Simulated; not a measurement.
This run on SrFeO3 needs a look.

File input.yaml:

```yaml
crystal:
  lattice:
    - [3.8288137933, 0.0, 0.0]
    - [0.0, 3.8288137933, 0.0]
    - [0.0, 0.0, 3.8288137933]
  atoms:
    - { symbol: Sr, position: [0.0, 0.0, 0.0] }
    - { symbol: Fe, position: [0.5, 0.5, 0.5], spin: 3.0 }
    - { symbol: O, position: [0.5, 0.5, 0.0] }
    - { symbol: O, position: [0.5, 0.0, 0.5] }
    - { symbol: O, position: [0.0, 0.5, 0.5] }
hamiltonian:
  xc: pbesol
  pseudopotentials: { kind: paw }
magnetization:
  spin_polarized: true
kpoints:
  mp_grid: { grid: [7, 7, 7] }
  band_path:
    path:
      - [[0.0, 0.0, 0.0], [0.0, 0.5, 0.0], [0.5, 0.5, 0.0], [0.0, 0.0, 0.0], [0.5, 0.5, 0.5], [0.0, 0.5, 0.0]]
      - [[0.5, 0.5, 0.0], [0.5, 0.5, 0.5]]
    npoints: 14
scf:
  occupations: { method: fixed }
  n_extra_bands: 12
  max_iter: 75
output:
  forces: true
  stress: true
  eigenvalues: true
  fatbands: false
```

Potentials or basis: built-in PAW.

Launch:

```console
$ dft run input.yaml --threads 2 --pin off --max-ram 5632MiB --backend cpu --events-out ev --progress --plain --runs-dir out
```

Output:

```text
Error: inconsistent input (scf.occupations.method, magnetization): a σ = 0 step fill (method: fixed, or a smearing width below the step floor) with no hard lock on the total moment puts the same N_el/2 bands in each spin channel, which gives a total moment of zero, but the starting moments sum to +3.0000 μB; make the starting moments (crystal.atoms[].spin / magnetization.per_species / magnetization.initial_magnetization) sum to zero, or set magnetization.spin_locking.lock_magnetization: hard with an even integer magnetization.initial_magnetization, or use a smearing method with a finite width, such as fermi_dirac
```

Problem. How did it end, and where is the flaw?

Solution. The input was rejected before any iteration. The input holds a flaw that was put in on purpose: fixed occupations whatever the gap (scf.occupations = method fixed).

A sound run on the same cell differs in these lines of the main input:
```diff
@@ -25 +25 @@
-  occupations: { method: fixed }
+  occupations: { method: fermi_dirac, width: 0.05 }
@@ -27 +26,0 @@
-  max_iter: 75
@@ -32 +31 @@
-  fatbands: false
+  fatbands: true
```
